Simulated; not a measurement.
EuGaGe with magnetization, scf.max_iter changed

Computed with a plane-wave PAW code (scalar-relativistic, PAW set soft_2): PBEsol, collinear spin, 420 eV cutoff, k-mesh 9×9×2. These are the settings of the reference run.

Cell:

```yaml
crystal:
  lattice:
    - [4.21867, 0.00000, 0.00000]
    - [-2.10934, 3.65348, 0.00000]
    - [0.00000, 0.00000, 17.05582]
  atoms:
    - { symbol: Eu, position: [0.00000, 0.00000, 0.00000] }
    - { symbol: Eu, position: [0.00000, 0.00000, 0.50000] }
    - { symbol: Eu, position: [0.00000, 0.00000, 0.25000] }
    - { symbol: Eu, position: [0.00000, 0.00000, 0.75000] }
    - { symbol: Ga, position: [0.66667, 0.33333, 0.14672] }
    - { symbol: Ga, position: [0.33333, 0.66667, 0.64672] }
    - { symbol: Ga, position: [0.66667, 0.33333, 0.35328] }
    - { symbol: Ga, position: [0.33333, 0.66667, 0.85328] }
    - { symbol: Ge, position: [0.33333, 0.66667, 0.11180] }
    - { symbol: Ge, position: [0.66667, 0.33333, 0.61180] }
    - { symbol: Ge, position: [0.33333, 0.66667, 0.38820] }
    - { symbol: Ge, position: [0.66667, 0.33333, 0.88820] }
```

The reference run of this cell is solved again as a single point with these keys changed:

| key | reference run | changed run |
| --- | --- | --- |
| magnetization | {spin_polarized: true} | {spin_polarized: true, initial_magnetization: 40} |
| scf.max_iter | not typed | 100 |

Q: How far do the results move?

A: 

| quantity | reference run | changed run |
| --- | --- | --- |
| energy, changed less reference (meV an atom) | 0 | 0.0 |
| pressure (GPa) | 0.0 | 0.0 |
| largest force (eV/Å) | 0.00 | 0.00 |
| gap on the mesh (eV) | 0.00 | 0.00 |
| moment of the cell (μB) | 27.86 | 27.86 |

The results hardly move, so the changed setting does no harm here. It took 22 iterations.

Caveats: the reference run: 4f shell without a U, which puts 4f levels too near the Fermi level; the reference run: open f or d shells may hold a state above the lowest; a single point, atoms not relaxed again.

Run times: of two timed runs behind this (inputs of 12 atoms), the shorter took 34 s of wall time and the longer 2.9 min, on 8 threads of Arm Neoverse V1. For example: PBEsol cell relaxation, 2.9 min. Launch command: `dft run input.yaml --threads 8 --pin off --max-ram 14336MiB --backend cpu --events-out ev --progress --plain --runs-dir out`. The hosts were shared, so the times are rough. The program was a development build.
